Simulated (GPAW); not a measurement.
# GaP (P6_3mc) in GPAW: relaxation of cell and atoms with PBE+D4

Aim: the relaxation of cell and atoms of GaP with PBE+D4.

Program: GPAW 26.7.0. These are calculated values, not measurements. Logs are shortened: lines on timing, memory, paths and dates and some standing lists are left out, and cuts for length are marked. The log counts tension as positive stress, the text compression.

## (1) The structure

It takes space group P6_3mc (No. 186, hexagonal). The conventional cell has a = 3.842 Å, b = 3.842 Å, c = 6.333 Å, α = 90.00°, β = 90.00°, γ = 120.00°. Ga (site symmetry 3m) has 4 P at 2.36 to 2.37 Å as nearest neighbours. Around P (site symmetry 3m) lie 4 Ga at 2.36 to 2.37 Å.

Measurements of this composition are mostly on another form, of space group No. 216.

## (2) Relaxation of cell and atoms, PBE+D4

Contents of run.py:

```python
from ase import Atoms
from ase.calculators.mixing import SumCalculator
from ase.filters import FrechetCellFilter
from ase.io import write
from ase.optimize import BFGS
from dftd4.ase import DFTD4
from gpaw import GPAW, PW

atoms = Atoms(['Ga', 'Ga', 'P', 'P'],
              cell=[[3.8417188846, 0.0, 0.0],
                    [-1.9208594423, 3.3270261483, 0.0],
                    [0.0, 0.0, 6.33293273]],
              scaled_positions=[[0.3333333333, 0.6666666667, 0.00005449],
                                [0.6666666667, 0.3333333333, 0.50005449],
                                [0.3333333333, 0.6666666667, 0.37394551],
                                [0.6666666667, 0.3333333333, 0.87394551]],
              pbc=True)

calc = GPAW(mode=PW(600),
            xc='PBE',
            kpts={'size': (8, 8, 4), 'gamma': True},
            occupations={'name': 'fermi-dirac', 'width': 0.05},
            nbands=18,
            convergence={'density': 1e-05, 'forces': 0.0001},
            maxiter=150,
            txt='gpaw.txt')
atoms.calc = SumCalculator([calc, DFTD4(method='pbe')])
opt = BFGS(FrechetCellFilter(atoms), trajectory='relax.traj', logfile='-')
done = opt.run(fmax=0.01, steps=60)
calc.write('gs.gpw')
write('result.traj', atoms)
print('Converged:', done)
print('Cell:', atoms.cell.cellpar().round(4))
print('Volume:', round(atoms.get_volume(), 4))
print(atoms.get_scaled_positions().round(5))
```

Potentials or basis: GPAW PAW data sets (gpaw-data 1.2.1), pw.

The run is started by

```bash
OMP_NUM_THREADS=1 python run.py
```

gpaw.txt:

```text
__  _  _
 | _ |_)|_||  |
 |__||  | ||/\| - 26.7.0

Input parameters:
  mode=PW(ecut=600.0),
  convergence={'density': 1e-05, 'forces': 0.0001},
  kpts=MonkhorstPack(size=(8, 8, 4), gamma=True),
  maxiter=150,
  nbands=18,
  occupations=Occupations(name='fermi-dirac', width=0.05),
  xc=XC(name='PBE')

Diagonalizing LCAO Hamiltonian
Converting LCAO to pw mode

            P

            Ga
        P

        Ga

Atoms  # Å, Bohr magnetons
|   | symbol |         x |        y |        z |    initial magnetic moments |
|---|--------|-----------|----------|----------|-----------------------------|
| 0 |     Ga | -0.000000 | 2.218017 | 0.000345 | ( 0.0000,  0.0000,  0.0000) |
| 1 |     Ga |  1.920859 | 1.109009 | 3.166811 | ( 0.0000,  0.0000,  0.0000) |
| 2 |      P | -0.000000 | 2.218017 | 2.368172 | ( 0.0000,  0.0000,  0.0000) |
| 3 |      P |  1.920859 | 1.109009 | 5.534638 | ( 0.0000,  0.0000,  0.0000) |

Unit cell  # Å
| periodic |         x |        y |        z |  lengths |     angles |
|----------|-----------|----------|----------|----------|------------|
|      yes |  3.841719 | 0.000000 | 0.000000 | 3.841719 |  90.000000 |
|      yes | -1.920859 | 3.327026 | 0.000000 | 3.841719 |  90.000000 |
|      yes |  0.000000 | 0.000000 | 6.332933 | 6.332933 | 120.000000 |

Number of symmetries: 6
Symmetry operations  # r_c * U_cc + t_c -> r_c
|   | kind |            matrix            |
|---|------|------------------------------|
| 0 |  σ   |  1, 1, 0,  0,-1, 0,  0, 0, 1 |
| 1 |  E   |  1, 0, 0,  0, 1, 0,  0, 0, 1 |
| 2 |  C3  |  0, 1, 0, -1,-1, 0,  0, 0, 1 |
| 3 |  σ   |  0,-1, 0, -1, 0, 0,  0, 0, 1 |
| 4 |  σ   | -1, 0, 0,  1, 1, 0,  0, 0, 1 |
| 5 |  C3  | -1,-1, 0,  1, 0, 0,  0, 0, 1 |

BZ-sampling:
  Number of BZ points: 256
  Number of IBZ points: 35

  Monkhorst-Pack size: [8, 8, 4]
  Monkhorst-Pack shift: [0.0625, 0.0625, 0.125]

K-points  # in reciprocal-cell coordinates
|     |                                coordinates |     weight |
|-----|--------------------------------------------|------------|
|   0 | (  0.00000000,   0.00000000,   0.00000000) | 0.00390625 |
|   1 | (  0.00000000,   0.00000000,   0.25000000) | 0.00781250 |
|   2 | (  0.00000000,   0.00000000,   0.50000000) | 0.00390625 |
|   3 | (  0.12500000,   0.00000000,  -0.25000000) | 0.02343750 |
|   4 | (  0.12500000,   0.00000000,   0.00000000) | 0.02343750 |
|   5 | (  0.12500000,   0.00000000,   0.25000000) | 0.02343750 |
|   6 | (  0.12500000,   0.00000000,   0.50000000) | 0.02343750 |
|   7 | (  0.25000000,  -0.12500000,   0.00000000) | 0.02343750 |
|   8 | (  0.25000000,  -0.12500000,   0.25000000) | 0.04687500 |
|   9 | (  0.25000000,  -0.12500000,   0.50000000) | 0.02343750 |
| ... |                                            |            |
|  34 | (  0.50000000,   0.50000000,   0.50000000) | 0.01171875 |
[... 147 lines left out ...]
|          1 |        -5.610 |     2.000 |
|          2 |        -1.660 |     2.000 |
|          3 |         3.819 |     2.000 |
|          4 |         3.819 |     2.000 |
|          5 |         4.873 |     2.000 |
[... 8 lines left out ...]
|         14 |        10.610 |     0.000 |
|         15 |        12.962 |     0.000 |
|        ... |               |           |
|         17 |        13.513 |     0.000 |

Gap: 1.415 eV
Transition (v -> c):
  (s=0, k=0, n=7, [0.00, 0.00, 0.00]) -> (s=0, k=0, n=8, [0.00, 0.00, 0.00])
No difference between direct/indirect transitions

Stress tensor  # eV/Ang^3
|         x |         y |         z |
|-----------|-----------|-----------|
| -0.028483 | -0.000000 | -0.000000 |
| -0.000000 | -0.028483 | -0.000000 |
| -0.000000 | -0.000000 | -0.027857 |

Forces  # eV/Ang
|        x |       y |        z |
|----------|---------|----------|
|  0.00000 | 0.00000 |  0.01232 |  # Ga   0
| -0.00000 | 0.00000 |  0.01232 |  # Ga   1
|  0.00000 | 0.00000 | -0.01233 |  # P    2
| -0.00000 | 0.00000 | -0.01230 |  # P    3

Interpolating wave functions to new cell

            P

            Ga
        P

        Ga

Atoms  # Å, Bohr magnetons
|   | symbol |         x |        y |        z |    initial magnetic moments |
|---|--------|-----------|----------|----------|-----------------------------|
| 0 |     Ga | -0.000000 | 2.219274 | 0.000596 | ( 0.0000,  0.0000,  0.0000) |
| 1 |     Ga |  1.921948 | 1.109637 | 3.168822 | ( 0.0000,  0.0000,  0.0000) |
| 2 |      P | -0.000000 | 2.219274 | 2.369237 | ( 0.0000,  0.0000,  0.0000) |
| 3 |      P |  1.921948 | 1.109637 | 5.537463 | ( 0.0000,  0.0000,  0.0000) |

Unit cell  # Å
| periodic |         x |         y |         z |  lengths |     angles |
|----------|-----------|-----------|-----------|----------|------------|
|      yes |  3.843896 | -0.000000 | -0.000000 | 3.843896 |  90.000000 |
|      yes | -1.921948 |  3.328912 | -0.000000 | 3.843896 |  90.000000 |
|      yes | -0.000000 | -0.000000 |  6.336452 | 6.336452 | 120.000000 |

Number of symmetries: 6
Symmetry operations  # r_c * U_cc + t_c -> r_c
|   | kind |            matrix            |
|---|------|------------------------------|
| 0 |  σ   |  1, 1, 0,  0,-1, 0,  0, 0, 1 |
| 1 |  E   |  1, 0, 0,  0, 1, 0,  0, 0, 1 |
| 2 |  C3  |  0, 1, 0, -1,-1, 0,  0, 0, 1 |
| 3 |  σ   |  0,-1, 0, -1, 0, 0,  0, 0, 1 |
| 4 |  σ   | -1, 0, 0,  1, 1, 0,  0, 0, 1 |
| 5 |  C3  | -1,-1, 0,  1, 0, 0,  0, 0, 1 |
[... 361 lines left out ...]
xc functional:
  name: PBE with 2 nearest neighbor stencil

convergence criteria:
- Maximum integral of absolute [dens]ity change: 1e-05 electrons / valence electron
- Maximum change in the atomic [forces] across last 2 cycles: 0.0001 eV/Ang OR
Maximum error relative to the maximum force is below inf
- Maximum [total energy] change in last 3 cyles: 0.0005 eV / valence electron
- Maximum integral of absolute [eigenst]ate change: 4e-08 eV^2 / valence electron
maximum number of iterations: 150

SCF iterations
|iter     | |      energy | eigst |  dens |force |
|---------|-|-------------|-------|-------|------|
|iter:   1| |  -18.072334 | -2.56 |       |      |
|iter:   2| |  -18.071769 | -4.90 | -2.02 |      |
|iter:   3| |  -18.068281c| -3.97 | -2.05 |      |
|iter:   4| |  -18.068117c| -5.24 | -2.80 |      |
|iter:   5| |  -18.068106c| -6.24 | -3.25 |      |
|iter:   6| |  -18.068106c| -7.13 | -3.74 |      |
|iter:   7| |  -18.068106c| -7.80c| -4.63 |      |
|iter:   8| |  -18.068106c| -8.53c| -5.20c|      |
|iter:   9| |  -18.068106c| -9.21c| -5.60c|-3.73 |
|iter:  10| |  -18.068106c| -9.77c| -6.18c|-4.40c|

Converged in 10 steps
Energy contributions relative to reference atoms: (reference = -124375.170375)

Energy contributions:
  Kinetic:          45.534760
  Coulomb:         -40.060698
  Zero:              0.029040
  External:          0.000000
  Xc:              -23.571208
  Entropy:          -0.000000
  Spinorbit:         0.000000
  ----------------------------
  Free energy:     -18.068106
  Extrapolated:    -18.068106

dipole moment: (-0.000027, -0.000047, -12.755089)  # |e|*Ang

Fermi level: 5.626
Eigenvalues  # (at kpt = [0.000, 0.000, 0.000])
| band index |      eig [eV] | occ [0-2] |
|------------|---------------|-----------|
|          0 |        -7.559 |     2.000 |
|          1 |        -5.682 |     2.000 |
|          2 |        -1.735 |     2.000 |
|          3 |         3.703 |     2.000 |
|          4 |         3.703 |     2.000 |
|          5 |         4.726 |     2.000 |
[... 8 lines left out ...]
|         14 |        10.461 |     0.000 |
|         15 |        12.818 |     0.000 |
|        ... |               |           |
|         17 |        13.326 |     0.000 |

Gap: 1.382 eV
Transition (v -> c):
  (s=0, k=0, n=7, [0.00, 0.00, 0.00]) -> (s=0, k=0, n=8, [0.00, 0.00, 0.00])
No difference between direct/indirect transitions

Stress tensor  # eV/Ang^3
|         x |         y |         z |
|-----------|-----------|-----------|
| -0.020152 | -0.000000 | -0.000000 |
| -0.000000 | -0.020152 | -0.000000 |
| -0.000000 | -0.000000 | -0.020566 |

Forces  # eV/Ang
|        x |        y |        z |
|----------|----------|----------|
|  0.00000 | -0.00000 | -0.02512 |  # Ga   0
| -0.00000 |  0.00000 | -0.02509 |  # Ga   1
|  0.00000 | -0.00000 |  0.02514 |  # P    2
| -0.00000 |  0.00000 |  0.02507 |  # P    3

Diagonalizing LCAO Hamiltonian
Converting LCAO to pw mode

            P

            Ga
        P

        Ga

Atoms  # Å, Bohr magnetons
|   | symbol |         x |        y |        z |    initial magnetic moments |
|---|--------|-----------|----------|----------|-----------------------------|
| 0 |     Ga | -0.000000 | 2.228019 | 0.001610 | ( 0.0000,  0.0000,  0.0000) |
| 1 |     Ga |  1.929521 | 1.114010 | 3.182614 | ( 0.0000,  0.0000,  0.0000) |
| 2 |      P | -0.000000 | 2.228019 | 2.377782 | ( 0.0000,  0.0000,  0.0000) |
| 3 |      P |  1.929521 | 1.114010 | 5.558791 | ( 0.0000,  0.0000,  0.0000) |

Unit cell  # Å
| periodic |         x |         y |         z |  lengths |     angles |
|----------|-----------|-----------|-----------|----------|------------|
|      yes |  3.859043 | -0.000000 |  0.000000 | 3.859043 |  90.000000 |
|      yes | -1.929521 |  3.342029 | -0.000000 | 3.859043 |  90.000000 |
|      yes |  0.000000 | -0.000000 |  6.362011 | 6.362011 | 120.000000 |

Number of symmetries: 2
Symmetry operations  # r_c * U_cc + t_c -> r_c
|   | kind |            matrix            |
|---|------|------------------------------|
| 0 |  E   |  1, 0, 0,  0, 1, 0,  0, 0, 1 |
| 1 |  σ   |  0,-1, 0, -1, 0, 0,  0, 0, 1 |

BZ-sampling:
  Number of BZ points: 256
  Number of IBZ points: 78
[... 356 lines left out ...]
xc functional:
  name: PBE with 2 nearest neighbor stencil

convergence criteria:
- Maximum integral of absolute [dens]ity change: 1e-05 electrons / valence electron
- Maximum change in the atomic [forces] across last 2 cycles: 0.0001 eV/Ang OR
Maximum error relative to the maximum force is below inf
- Maximum [total energy] change in last 3 cyles: 0.0005 eV / valence electron
- Maximum integral of absolute [eigenst]ate change: 4e-08 eV^2 / valence electron
maximum number of iterations: 150

SCF iterations
|iter     | |      energy | eigst |  dens |force |
|---------|-|-------------|-------|-------|------|
|iter:   1| |  -18.069161 | -4.41 |       |      |
|iter:   2| |  -18.069153 | -6.70 | -3.07 |      |
|iter:   3| |  -18.069114c| -5.66 | -3.10 |      |
|iter:   4| |  -18.069113c| -7.22 | -3.90 |      |
|iter:   5| |  -18.069113c| -7.84c| -4.33 |      |
|iter:   6| |  -18.069113c| -8.62c| -5.14c|      |
|iter:   7| |  -18.069113c| -9.26c| -5.71c|-3.83 |
|iter:   8| |  -18.069113c| -9.82c| -6.03c|-4.09c|

Converged in 8 steps
Energy contributions relative to reference atoms: (reference = -124375.170375)

Energy contributions:
  Kinetic:          45.393186
  Coulomb:         -39.943061
  Zero:              0.029016
  External:          0.000000
  Xc:              -23.548255
  Entropy:          -0.000000
  Spinorbit:         0.000000
  ----------------------------
  Free energy:     -18.069113
  Extrapolated:    -18.069113

dipole moment: (-0.000027, -0.000047, -12.769006)  # |e|*Ang

Fermi level: 5.617
Eigenvalues  # (at kpt = [0.000, 0.000, 0.000])
| band index |      eig [eV] | occ [0-2] |
|------------|---------------|-----------|
|          0 |        -7.561 |     2.000 |
|          1 |        -5.688 |     2.000 |
|          2 |        -1.732 |     2.000 |
|          3 |         3.697 |     2.000 |
|          4 |         3.697 |     2.000 |
|          5 |         4.725 |     2.000 |
[... 8 lines left out ...]
|         14 |        10.451 |     0.000 |
|         15 |        12.815 |     0.000 |
|        ... |               |           |
|         17 |        13.320 |     0.000 |

Gap: 1.381 eV
Transition (v -> c):
  (s=0, k=0, n=7, [0.00, 0.00, 0.00]) -> (s=0, k=0, n=8, [0.00, 0.00, 0.00])
No difference between direct/indirect transitions

Stress tensor  # eV/Ang^3
|         x |         y |         z |
|-----------|-----------|-----------|
| -0.020104 | -0.000000 | -0.000000 |
| -0.000000 | -0.020104 |  0.000000 |
| -0.000000 |  0.000000 | -0.019688 |

Forces  # eV/Ang
|        x |        y |        z |
|----------|----------|----------|
|  0.00000 | -0.00000 | -0.00628 |  # Ga   0
| -0.00000 |  0.00000 | -0.00627 |  # Ga   1
| -0.00000 |  0.00000 |  0.00627 |  # P    2
|  0.00000 | -0.00000 |  0.00626 |  # P    3

# Writing to gs.gpw (mode='')
```

Wall time 2.7 min (1 thread of Arm Neoverse V2, shared host); peak memory 0.3 GiB.

Results:

```yaml
Free_energy: -19.6957 eV
Relaxed_volume: 20.52 Å³/atom
Relaxed_cell: a = 3.859 Å, b = 3.859 Å, c = 6.363 Å, α = 90.00°, β = 90.00°, γ = 120.00°
Space_group_after_relaxing_to_0.05_Å: P6_3mc (No. 186)
Energy_gained_by_relaxing: 1.1 meV/atom
Ionic_steps: 5
Pressure_after_relaxing: 0.0 GPa
Band_gap_on_the_k_mesh: 1.38 eV, direct
Dispersion_energy_per_atom: -0.407 eV
```

The path:
| step | energy change (eV) | largest force (eV/Å) | pressure (GPa) | volume (Å³) |
| --- | --- | --- | --- | --- |
| 1 | 0.0000 | 0.0176 | 1.25 | 80.94 |
| 2 | -0.0010 | 0.0113 | 1.09 | 81.08 |
| 3 | -0.0044 | 0.0199 | 0.04 | 82.02 |
| 4 | -0.0044 | 0.0138 | 0.01 | 82.05 |
| 5 | -0.0044 | 0.0010 | -0.01 | 82.07 |

Final structure:
```cif
data_structure
_symmetry_space_group_name_H-M 'P 1'
_symmetry_Int_Tables_number 1
_cell_length_a 3.8592
_cell_length_b 3.8592
_cell_length_c 6.3630
_cell_angle_alpha 90.000
_cell_angle_beta 90.000
_cell_angle_gamma 120.000
_cell_volume 82.07
loop_
_atom_site_label
_atom_site_type_symbol
_atom_site_fract_x
_atom_site_fract_y
_atom_site_fract_z
_atom_site_occupancy
Ga1 Ga 0.33333 0.66667 0.00017 1
Ga2 Ga 0.66667 0.33333 0.50017 1
P1 P 0.33333 0.66667 0.37383 1
P2 P 0.66667 0.33333 0.87383 1
```

Caveat: the data sets keep Ga 3d, Li 1s and Be 1s frozen, and some such compounds lay over 1.5 % in volume off other programs; the real-space grid changes only in steps as the cell moves. A k mesh can miss the band edges.
